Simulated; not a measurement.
HfGeS:

```
CELL_PARAMETERS angstrom
3.61000 0.00000 0.00000
0.00000 3.61000 0.00000
0.00000 0.00000 7.94000
ATOMIC_POSITIONS crystal
Hf 0.50000 0.00000 0.72500
Hf 0.00000 0.50000 0.27500
Ge 0.50000 0.50000 0.00000
Ge 0.00000 0.00000 0.00000
S 0.50000 0.00000 0.38300
S 0.00000 0.50000 0.61700
```

* Program: an electronic-structure code
* Task: relaxation of cell and atoms
* Functional: r2SCAN
* Potentials or basis: built-in PAW
* Cutoff: 500 eV (not typed: the program's choice for these potentials)
* k mesh: 7 × 7 × 4
* Occupations: fermi-dirac, width 0.05 eV
* Spin: no spin polarisation
* Hubbard terms: Hf d U = 4 eV

At the start: volume 17.25 Å³/atom.

Question: Where does the relaxation end?

Answer: It ends after 6 steps and the volume is 17.99 Å³/atom (+4.3 %); space group P4/nmm (No. 129, to 0.05 Å).

The path:
| step | energy change (eV) | largest force (eV/Å) | volume (Å³) |
| --- | --- | --- | --- |
| 1 | 0.0000 | 0.2950 | 103.47 |
| 2 | -0.0414 | 0.2372 | 111.16 |
| 3 | -0.0811 | 0.0888 | 108.29 |
| 4 | -0.0822 | 0.0661 | 107.78 |
| 5 | -0.0827 | 0.0079 | 107.95 |
| 6 | -0.0838 | 0.0078 | 107.95 |

Final structure:
```cif
data_structure
_symmetry_space_group_name_H-M 'P 1'
_symmetry_Int_Tables_number 1
_cell_length_a 3.6689
_cell_length_b 3.6689
_cell_length_c 8.0200
_cell_angle_alpha 90.000
_cell_angle_beta 90.000
_cell_angle_gamma 90.000
_cell_volume 107.95
loop_
_atom_site_label
_atom_site_type_symbol
_atom_site_fract_x
_atom_site_fract_y
_atom_site_fract_z
_atom_site_occupancy
Hf1 Hf 0.50000 0.00000 0.72835 1
Hf2 Hf 0.00000 0.50000 0.27165 1
Ge1 Ge 0.50000 0.50000 0.00000 1
Ge2 Ge 0.00000 0.00000 0.00000 1
S1 S 0.50000 0.00000 0.38064 1
S2 S 0.00000 0.50000 0.61936 1
```

Caveat: the plane-wave basis is chosen anew once the cell has moved, so the energies of steps on either side of that aren't comparable; U without spin polarisation on a metal has little footing; the PAW data sets come from PBE, with cores solved anew for the run's functional, which leaves a small shift of forces and pressure.

Time and hardware: the r2SCAN+U cell relaxation behind this (6 atoms in its input) needed 1.8 min of wall time on 2 threads of Arm Neoverse V1, with a peak memory of 0.86 GiB. The command was `dft run input.yaml --threads 2 --pin off --max-ram 5632MiB --backend cpu --events-out ev --progress --plain --runs-dir out`. The host was shared with other jobs. The program was a development build.
